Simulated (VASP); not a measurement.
ZrTi under changes of volume

One of the cells (21.006 Å³/atom); the others are scaled copies at fixed shape and fractional positions:

```xyz
2
Lattice="3.1296 0.0000 0.0000 -1.5648 2.7103 0.0000 0.0000 0.0000 4.9531" Properties=species:S:1:pos:R:3 pbc="T T T"
Zr    0.0000    0.0000    0.0000
Ti    0.0000    1.8069    2.4765
```

The cell comes from a database or a generator and needn't be the stable form of this composition.

| Property | Result |
| --- | --- |
| Program | VASP 6.6.1 |
| Functional | PBE |
| Potentials or basis | VASP PAW PBE potentials, release 64 (Zr_sv, Ti_sv) |
| Cutoff | 520 eV |
| k mesh | 10 × 10 × 6 |
| Occupations | fermi-dirac, width 0.05 eV |
| Spin | no spin polarisation |

```tsv
volume (Å³/atom)	energy over the lowest point (meV/atom)	pressure (GPa)
19.359	18.89	6.0
19.771	6.47	3.6
20.182	0.00	1.4
21.006	2.88	-2.4
21.418	11.31	-4.1
21.830	?	?
```

Task: What does the run at 21.830 Å³/atom give?

Result: Energy over the lowest point 23.88 meV/atom; pressure -5.7 GPa.

Worked out: A Birch-Murnaghan fit of order 3 (a polynomial in V^(-2/3)) to the other rows has its minimum at 20.47 Å³/atom with B0 = V·E''(V) = 98 GPa and B' = 3.6 at fixed shape and positions, which overstates the stiffness. It gives 23.87 meV/atom at 21.830 Å³/atom, against the run's 23.88, and -dE/dV = -5.6 GPa, against -5.7.

Energies are extrapolated to zero smearing.

Cost: 6 timed runs behind this (PBE equation of state; inputs of 2 atoms) needed 65 s to 1.7 min of wall time each (median 83 s), on one MPI rank of AMD EPYC 7R43 (Zen 3). Launch command: `mpirun -np 1 vasp_std > vasp.out`. The hosts were shared with other jobs.
